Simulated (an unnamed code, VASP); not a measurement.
Two plane-wave programs on MoP

File run.py:

```python
from ase.calculators.vasp import Vasp
from ase.dft.bandgap import bandgap
from ase.io import read

atoms = read('POSCAR')
calc = Vasp(
    directory='calc',
    xc='pbe',
    pp='PBE',
    setups='recommended',
    prec='Accurate',
    encut=520,
    ediff=1e-07,
    ismear=0,
    sigma=0.02,
    lreal=False,
    lasph=True,
    nelm=80,
    algo='Normal',
    isif=2,
    lwave=False,
    lcharg=False,
    kpts=[10, 10, 8],
    gamma=True,
)
atoms.calc = calc

print('energy (eV):', atoms.get_potential_energy())
print('free energy (eV):', atoms.get_potential_energy(force_consistent=True))
print('forces (eV/A):')
print(atoms.get_forces())
print('stress (eV/A^3, Voigt):', atoms.get_stress())
print('Fermi level (eV):', calc.get_fermi_level())
gap, top, bottom = bandgap(calc)
print('band gap (eV):', gap, 'from (spin, k, band)', top, 'to', bottom)
```

POSCAR

```
MoP
1.0
    3.2230000000      0.0000000000      0.0000000000
   -1.6115000000      2.7911998764      0.0000000000
    0.0000000000      0.0000000000      3.1910000000
Mo P
1 1
Direct
    0.0000000000      0.0000000000      0.0000000000
    0.3333333333      0.6666666667      0.5000000000
```

The input input.yaml:

```yaml
crystal:
  lattice:
    - [3.223, 0.0, 0.0]
    - [-1.6115, 2.7911998764, 0.0]
    - [0.0, 0.0, 3.191]
  atoms:
    - { symbol: Mo, position: [0.0, 0.0, 0.0] }
    - { symbol: P, position: [0.3333333333, 0.6666666667, 0.5] }
hamiltonian:
  xc: pbe
  pseudopotentials: { kind: paw }
kpoints:
  mp_grid: { grid: [10, 10, 8] }
scf:
  occupations: { method: gaussian, width: 0.02 }
output:
  forces: true
  stress: true
  eigenvalues: true
```

Alike in both runs: task single point; functional PBE; k mesh 10 × 10 × 8; occupations gaussian, width 0.02 eV; no spin polarisation.

|  | VASP | unnamed code |
| --- | --- | --- |
| version | VASP 6.6.1 | unnamed code |
| potentials or method | VASP PAW PBE potentials, release 64 (Mo_sv, P) | unnamed-code PAW |
| plane-wave cutoff (eV) | 520 | 420 |
| valence electrons in the cell | 19 | 19 |

```tsv
	VASP	unnamed code	unnamed code less VASP
gap on the k mesh at the Fermi level (eV)	none	none	-
pressure (GPa)	2.7	2.5	-0.11
largest component of the traceless stress (GPa)	0.54	0.54	-0.004
```

A gap of «none» marks a metal or a gap that the smearing closes.

Cost of the runs:

- unnamed code: 3.1 s of wall time on 2 threads of an Intel Xeon at 2.5 GHz (Skylake/Cascade Lake), started by `dft run input.yaml --threads 2 --pin off --max-ram 5632MiB --backend cpu --events-out ev --progress --plain --runs-dir out`.

Each run was timed once on a shared host, so it is rough. A run may also have computed things that aren't shown. The unnamed code was a development build.
